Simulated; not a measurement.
# Sn₃Ge (Fm-3m), clamped-ion strain scan

These are results of DFT PBE, scalar-relativistic, plane waves, PAW, not measurements. Settings: plane waves to 420 eV, k-mesh 12×12×12 (Γ-centred), Gaussian smearing 0.15 eV. No spin polarisation. Energies are free energies at this smearing, counted from the undisturbed cell; pressure is positive in compression.

Reference structure (relaxed at this level; with this scan's settings it stands at -0.2 GPa; it needn't be the usual structure):

```
Sn Ge
1.0
     0.00000    3.71246    3.71246
     3.71246    0.00000    3.71246
     3.71246    3.71246    0.00000
Sn Ge
3 1
Direct
  0.25000 0.25000 0.25000
  0.75000 0.75000 0.75000
  0.50000 0.50000 0.50000
  0.00000 0.00000 0.00000
```

The cell is strained by ε times the Voigt pattern (0, 0, 0, 1, 0, 0) (xx, yy, zz, yz, xz, xy; engineering shear) with fractional coordinates fixed. The cell is metallic on the mesh throughout.

```csv
ε,ΔE (meV/atom)
-0.1500,30.7
-0.0750,7.9
0.0000,0.0
0.0375,2.5
0.1125,16.9
0.1312,23.1
```

Q: Predict the pressure (GPa) at each point.

A:
| ε | pressure (GPa) |
| --- | --- |
| -0.1500 | 1.1 |
| -0.0750 | 0.3 |
| 0.0000 | -0.2 |
| 0.0375 | 0.0 |
| 0.1125 | 0.6 |
| 0.1312 | 0.8 |

Cost: 6 runs of about 2.1 core-minutes in all, on Intel Xeon 6975P-C (Granite Rapids) (shared hosts).